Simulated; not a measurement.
**128-atom supercell of diamond Si**

What do HSE06 and r²SCAN give for the perfect crystal in this cell, and at what cost?

Program: an electronic-structure code, PAW, plane waves. These are calculated values, not measurements.

## (1) The starting cell

128 atoms (128 Si); a = 15.366 Å, b = 15.366 Å, c = 15.366 Å, α = 60.00°, β = 60.00°, γ = 60.00°.

Steps to follow: (2) HSE06 single point at the Γ point alone, on 7 threads; (3) r²SCAN single point at the Γ point alone, on 7 threads.

## (2) Single point with HSE06

Contents of in.yaml:

```yaml
crystal:
  lattice:
    - [0.000000, 10.865579, 10.865579]
    - [10.865579, 0.000000, 10.865579]
    - [10.865579, 10.865579, 0.000000]
  atoms:
    - { symbol: Si, position: [0.000000, 0.000000, 0.000000] }
    - { symbol: Si, position: [0.500000, 0.000000, 0.000000] }
    - { symbol: Si, position: [0.000000, 0.500000, 0.000000] }
    - { symbol: Si, position: [0.000000, 0.000000, 0.500000] }
    - { symbol: Si, position: [0.250000, 0.250000, 0.250000] }
    - { symbol: Si, position: [0.500000, 0.500000, 0.000000] }
    - { symbol: Si, position: [0.500000, 0.000000, 0.500000] }
    - { symbol: Si, position: [0.750000, 0.250000, 0.250000] }
    - { symbol: Si, position: [0.000000, 0.500000, 0.500000] }
    - { symbol: Si, position: [0.250000, 0.750000, 0.250000] }
    - { symbol: Si, position: [0.250000, 0.250000, 0.750000] }
    - { symbol: Si, position: [0.500000, 0.500000, 0.500000] }
    - { symbol: Si, position: [0.750000, 0.750000, 0.250000] }
    - { symbol: Si, position: [0.750000, 0.250000, 0.750000] }
    - { symbol: Si, position: [0.250000, 0.750000, 0.750000] }
    - { symbol: Si, position: [0.750000, 0.750000, 0.750000] }
    - { symbol: Si, position: [0.062500, 0.062500, 0.062500] }
    - { symbol: Si, position: [0.562500, 0.062500, 0.062500] }
    - { symbol: Si, position: [0.062500, 0.562500, 0.062500] }
    - { symbol: Si, position: [0.062500, 0.062500, 0.562500] }
    - { symbol: Si, position: [0.312500, 0.312500, 0.312500] }
    - { symbol: Si, position: [0.562500, 0.562500, 0.062500] }
    - { symbol: Si, position: [0.562500, 0.062500, 0.562500] }
    - { symbol: Si, position: [0.812500, 0.312500, 0.312500] }
    - { symbol: Si, position: [0.062500, 0.562500, 0.562500] }
    - { symbol: Si, position: [0.312500, 0.812500, 0.312500] }
    - { symbol: Si, position: [0.312500, 0.312500, 0.812500] }
    - { symbol: Si, position: [0.562500, 0.562500, 0.562500] }
    - { symbol: Si, position: [0.812500, 0.812500, 0.312500] }
    - { symbol: Si, position: [0.812500, 0.312500, 0.812500] }
    - { symbol: Si, position: [0.312500, 0.812500, 0.812500] }
    - { symbol: Si, position: [0.812500, 0.812500, 0.812500] }
    - { symbol: Si, position: [0.000000, 0.000000, 0.250000] }
    - { symbol: Si, position: [0.250000, 0.250000, 0.000000] }
    - { symbol: Si, position: [0.500000, 0.000000, 0.250000] }
    - { symbol: Si, position: [0.750000, 0.250000, 0.000000] }
    - { symbol: Si, position: [0.000000, 0.500000, 0.250000] }
    - { symbol: Si, position: [0.250000, 0.750000, 0.000000] }
    - { symbol: Si, position: [0.000000, 0.000000, 0.750000] }
    - { symbol: Si, position: [0.250000, 0.250000, 0.500000] }
    - { symbol: Si, position: [0.500000, 0.500000, 0.250000] }
    - { symbol: Si, position: [0.750000, 0.750000, 0.000000] }
    - { symbol: Si, position: [0.500000, 0.000000, 0.750000] }
    - { symbol: Si, position: [0.750000, 0.250000, 0.500000] }
    - { symbol: Si, position: [0.000000, 0.500000, 0.750000] }
    - { symbol: Si, position: [0.250000, 0.750000, 0.500000] }
    - { symbol: Si, position: [0.500000, 0.500000, 0.750000] }
    - { symbol: Si, position: [0.750000, 0.750000, 0.500000] }
    - { symbol: Si, position: [0.062500, 0.062500, 0.312500] }
    - { symbol: Si, position: [0.312500, 0.312500, 0.062500] }
    - { symbol: Si, position: [0.562500, 0.062500, 0.312500] }
    - { symbol: Si, position: [0.812500, 0.312500, 0.062500] }
    - { symbol: Si, position: [0.062500, 0.562500, 0.312500] }
    - { symbol: Si, position: [0.312500, 0.812500, 0.062500] }
    - { symbol: Si, position: [0.062500, 0.062500, 0.812500] }
    - { symbol: Si, position: [0.312500, 0.312500, 0.562500] }
    - { symbol: Si, position: [0.562500, 0.562500, 0.312500] }
    - { symbol: Si, position: [0.812500, 0.812500, 0.062500] }
    - { symbol: Si, position: [0.562500, 0.062500, 0.812500] }
    - { symbol: Si, position: [0.812500, 0.312500, 0.562500] }
    - { symbol: Si, position: [0.062500, 0.562500, 0.812500] }
    - { symbol: Si, position: [0.312500, 0.812500, 0.562500] }
    - { symbol: Si, position: [0.562500, 0.562500, 0.812500] }
    - { symbol: Si, position: [0.812500, 0.812500, 0.562500] }
    - { symbol: Si, position: [0.000000, 0.250000, 0.000000] }
    - { symbol: Si, position: [0.250000, 0.000000, 0.250000] }
    - { symbol: Si, position: [0.500000, 0.250000, 0.000000] }
    - { symbol: Si, position: [0.750000, 0.000000, 0.250000] }
    - { symbol: Si, position: [0.000000, 0.750000, 0.000000] }
    - { symbol: Si, position: [0.000000, 0.250000, 0.500000] }
    - { symbol: Si, position: [0.250000, 0.500000, 0.250000] }
    - { symbol: Si, position: [0.500000, 0.750000, 0.000000] }
    - { symbol: Si, position: [0.250000, 0.000000, 0.750000] }
    - { symbol: Si, position: [0.500000, 0.250000, 0.500000] }
    - { symbol: Si, position: [0.750000, 0.500000, 0.250000] }
    - { symbol: Si, position: [0.750000, 0.000000, 0.750000] }
    - { symbol: Si, position: [0.000000, 0.750000, 0.500000] }
    - { symbol: Si, position: [0.250000, 0.500000, 0.750000] }
    - { symbol: Si, position: [0.500000, 0.750000, 0.500000] }
    - { symbol: Si, position: [0.750000, 0.500000, 0.750000] }
    - { symbol: Si, position: [0.062500, 0.312500, 0.062500] }
    - { symbol: Si, position: [0.312500, 0.062500, 0.312500] }
    - { symbol: Si, position: [0.562500, 0.312500, 0.062500] }
    - { symbol: Si, position: [0.812500, 0.062500, 0.312500] }
    - { symbol: Si, position: [0.062500, 0.812500, 0.062500] }
    - { symbol: Si, position: [0.062500, 0.312500, 0.562500] }
    - { symbol: Si, position: [0.312500, 0.562500, 0.312500] }
    - { symbol: Si, position: [0.562500, 0.812500, 0.062500] }
    - { symbol: Si, position: [0.312500, 0.062500, 0.812500] }
    - { symbol: Si, position: [0.562500, 0.312500, 0.562500] }
    - { symbol: Si, position: [0.812500, 0.562500, 0.312500] }
    - { symbol: Si, position: [0.812500, 0.062500, 0.812500] }
    - { symbol: Si, position: [0.062500, 0.812500, 0.562500] }
    - { symbol: Si, position: [0.312500, 0.562500, 0.812500] }
    - { symbol: Si, position: [0.562500, 0.812500, 0.562500] }
    - { symbol: Si, position: [0.812500, 0.562500, 0.812500] }
    - { symbol: Si, position: [0.250000, 0.000000, 0.000000] }
    - { symbol: Si, position: [0.750000, 0.000000, 0.000000] }
    - { symbol: Si, position: [0.000000, 0.250000, 0.250000] }
    - { symbol: Si, position: [0.250000, 0.500000, 0.000000] }
    - { symbol: Si, position: [0.250000, 0.000000, 0.500000] }
    - { symbol: Si, position: [0.500000, 0.250000, 0.250000] }
    - { symbol: Si, position: [0.750000, 0.500000, 0.000000] }
    - { symbol: Si, position: [0.750000, 0.000000, 0.500000] }
    - { symbol: Si, position: [0.000000, 0.750000, 0.250000] }
    - { symbol: Si, position: [0.000000, 0.250000, 0.750000] }
    - { symbol: Si, position: [0.250000, 0.500000, 0.500000] }
    - { symbol: Si, position: [0.500000, 0.750000, 0.250000] }
    - { symbol: Si, position: [0.500000, 0.250000, 0.750000] }
    - { symbol: Si, position: [0.750000, 0.500000, 0.500000] }
    - { symbol: Si, position: [0.000000, 0.750000, 0.750000] }
    - { symbol: Si, position: [0.500000, 0.750000, 0.750000] }
    - { symbol: Si, position: [0.312500, 0.062500, 0.062500] }
    - { symbol: Si, position: [0.812500, 0.062500, 0.062500] }
    - { symbol: Si, position: [0.062500, 0.312500, 0.312500] }
    - { symbol: Si, position: [0.312500, 0.562500, 0.062500] }
    - { symbol: Si, position: [0.312500, 0.062500, 0.562500] }
    - { symbol: Si, position: [0.562500, 0.312500, 0.312500] }
    - { symbol: Si, position: [0.812500, 0.562500, 0.062500] }
    - { symbol: Si, position: [0.812500, 0.062500, 0.562500] }
    - { symbol: Si, position: [0.062500, 0.812500, 0.312500] }
    - { symbol: Si, position: [0.062500, 0.312500, 0.812500] }
    - { symbol: Si, position: [0.312500, 0.562500, 0.562500] }
    - { symbol: Si, position: [0.562500, 0.812500, 0.312500] }
    - { symbol: Si, position: [0.562500, 0.312500, 0.812500] }
    - { symbol: Si, position: [0.812500, 0.562500, 0.562500] }
    - { symbol: Si, position: [0.062500, 0.812500, 0.812500] }
    - { symbol: Si, position: [0.562500, 0.812500, 0.812500] }
kpoints:
  mp_grid: { grid: [1, 1, 1] }
hamiltonian:
  xc: hse06
scf:
  occupations: { method: fermi_dirac, width: 0.01 }
output:
  forces: true
  eigenvalues: true
  populations: true
  eigenstates: { kpoints: [[0, 0, 0]], e_range: [-6.0, 6.0], localisation: true }
```

## (3) Single point with r²SCAN

Changes to in.yaml since step 2:

```diff
@@ -137,3 +137,3 @@
 hamiltonian:
-  xc: hse06
+  xc: r2scan
 scf:
```

**Question.** What will these runs give? Wanted: for each run, top filled to lowest empty; energy.

The runs gave:

| level | time | top filled to lowest empty (eV) | energy (eV/atom) |
| --- | --- | --- | --- |
| HSE06 | 16 min (7 CPU threads) | 1.31 | -636.2084 |
| r²SCAN | 59 s (7 CPU threads) | 0.89 | -638.9763 |

**Reading.** At the same k points, r²SCAN gives a spacing 0.43 eV smaller than the 1.31 eV of HSE06. Measured gap of Si128: 1.12 eV (indirect; 300 K; “Enhanced near-infrared absorber: two-step fabricated structured black silicon and its device application”, 2018, pmc:6179974). HSE06 gives 1.31 eV (+17.4 %). 3 values of this kind are on record (1.1 to 1.1692 eV); this one was drawn at random among those near their median. Other levels miss it by -21 % (r²SCAN). The calculated gaps hold no lattice vibrations or excitons. The HSE06 single point took about 17 times as long as the r²SCAN one on the same kind of device. With one k point the spacing samples only the states that fold onto it, so it can exceed the gap over the zone.

**Sources of the measured values.**

From “Enhanced near-infrared absorber: two-step fabricated structured black silicon and its device application”, 2018, pmc:6179974, for a bulk crystal of Si128 at 300 K: band gap 1.12 eV (indirect).

Wall times with 128 atoms in the input: r2SCAN single point, 59 s; HSE06 single point, 16 min. They ran on 7 threads (processor not recorded). The times give a sense of scale, and aren't a controlled comparison. The program was a development build.
